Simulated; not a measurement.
Level of theory: DFT PBE, scalar-relativistic, plane waves, PAW. Settings: cutoff 420 eV, Γ-centred meshes spaced at most about 0.3 Å⁻¹ (2π included), Gaussian smearing. No spin polarisation.

All energies are static (0 K, no zero-point motion).

Compare these two cells of SiO2, each relaxed at this level.

A.

Space group I4mm (No. 107). a = 8.852 Å, b = 8.852 Å, c = 5.087 Å, α = 90.00°, β = 90.00°, γ = 90.00°
```
atom  site  symmetry       x       y       z
  Si    8c       ..m  0.6777  0.3223  0.0009
   O    8c       ..m  0.7791  0.2209  0.1996
   O    8d       .m.  0.7131  0.5000  0.0516
```

B.

Space group P6_422 (No. 181). a = 5.106 Å, b = 5.106 Å, c = 5.585 Å, α = 90.00°, β = 90.00°, γ = 120.00°
| atom | site | symmetry | x | y | z |
| --- | --- | --- | --- | --- | --- |
| Si | 3d | 222 | 0.0000 | 0.5000 | 0.8333 |
| O | 6i | ..2 | 0.7919 | 0.5839 | 0.0000 |

Question: Which form is favoured at zero pressure, and by what margin per atom?

Answer: A is lower, by 10 meV/atom. A has space group I4mm (No. 107), 16.6 Å³/atom and a gap of 5.52 eV on its mesh; B has space group P6_422 (No. 181), 14.0 Å³/atom and a gap of 5.55 eV. Counting O atoms around Si (those within 1.25 times the shortest such distance or 1.15 times the sum of covalent radii), A and B both have Si 4. The lower one is the more open, so pressure narrows the difference. Origin: A, invented, then shaken at random and relaxed again; B, invented. The lowest form computed isn't among them: it has space group I-42d (No. 122), 15.5 Å³/atom, is reached from a cell as deposited in COD and lies 4 meV/atom below the best shown. Checks on B: imaginary modes on a 2×2×1 q mesh (to 54i cm⁻¹).

Kohn–Sham gaps at this level usually fall short of measured ones. Cells relaxed within their symmetry can be saddle points. Some candidate types were left out of the draw beforehand, so a known form may be missing.

Both structures are frameworks of corner-sharing SiO4 tetrahedra, so the strong Si–O bonding is nearly the same and the 10 meV/atom between them probably reflects the soft Si–O–Si hinges and the packing. The nearly equal gaps fit this picture, since the valence-band top in silica is mainly non-bonding O 2p.

B is the high-quartz structure. Its imaginary modes suggest that the symmetric framework would gain energy by tilting its tetrahedra, as in the known displacive transition to low quartz. The margin therefore measures A against an undistorted parent and doesn't place A below low quartz.

Experimentally, quartz is the stable form at ambient pressure, and more open silica frameworks generally lie above it in enthalpy. The preference here for A, and for the still lower I-42d form of cristobalite type, runs against that pattern. Besides the missing tilt in B, the likely cause is PBE's neglect of long-range dispersion, which would favour the denser framework. Density alone doesn't set the order, however, as the lowest form has the intermediate volume.
